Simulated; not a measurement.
TiAl2O5: field gradients at two levels of theory

Cell: a computed structure from the Materials Project (it need not be an observed phase).

Space group Cmcm (No. 63); a = 3.5924, b = 9.3433, c = 9.6664 Å.

```csv
site,Wyckoff,site symmetry,x,y,z
Ti,4c,m2m,0.5000,0.1845,0.7500
Al,8f,m..,0.5000,0.1406,0.4442
O7,8f,m..,0.5000,0.3125,0.5663
O11,8f,m..,0.5000,0.0444,0.6167
O13,4c,m2m,0.5000,0.7652,0.7500
```

One atom of each set is listed; the run and its k-mesh use a cell of 16 atoms with edges of 5.01, 5.01, 9.67 Å.

First run. Method: Kohn–Sham DFT, PBE, plane waves and PAW, scalar-relativistic, 420 eV cutoff, Γ-centred 6×6×2 k-points, Fermi–Dirac smearing 0.02 eV.

```tsv
site	V_zz (10²¹ V/m²)	η
Ti	2.00	0.51
Al	1.89	0.63
O7	2.03	0.31
O11	1.51	0.08
O13	-2.25	0.57
```

Second run. The same atoms and settings, except that the functional is r2SCAN and the cutoff is 500 eV.

(1) Given the first result, estimate the second.

Answers

(1) 

```
site   V_zz     η  change of V_zz
  Ti   1.96  0.47           -0.04
  Al   1.86  0.66           -0.03
  O7   1.87  0.39           -0.16
 O11   1.58  0.24           +0.07
 O13  -2.12  0.68           +0.13
```

The largest change of V_zz is on O7, from 2.03 to 1.87. In per cent, |V_zz| changes by -2 on Ti, -1 on Al, -8 to +5 on O (all sites that start above 0.5). Where |V_zz| stays above 0.1, η moves most on O11, from 0.08 to 0.24.

For the first run: At this cell the PBE pressure is 6 GPa, so with PBE the cell would grow if it were relaxed. The entry's cell may itself be off. The largest force is 0.3 eV/Å, so the atoms aren't at the calculated equilibrium and relaxing them would move these values.
For the second run: With these PAW files V_zz is typically within 2 to 3 % of all-electron values, but misses above 10 % occur on Al.

Run times: of two timed runs behind this (inputs of 16 atoms), the shorter took 22 s of wall time and the longer 39 s, on one thread of AMD EPYC 7R43 (Zen 3). Launch command: `dft run input.yaml --threads 1 --pin off --max-ram 2560MiB --backend cpu --events-out ev --progress --plain --runs-dir out`. The hosts were shared, so the times are rough. The program was a development build.
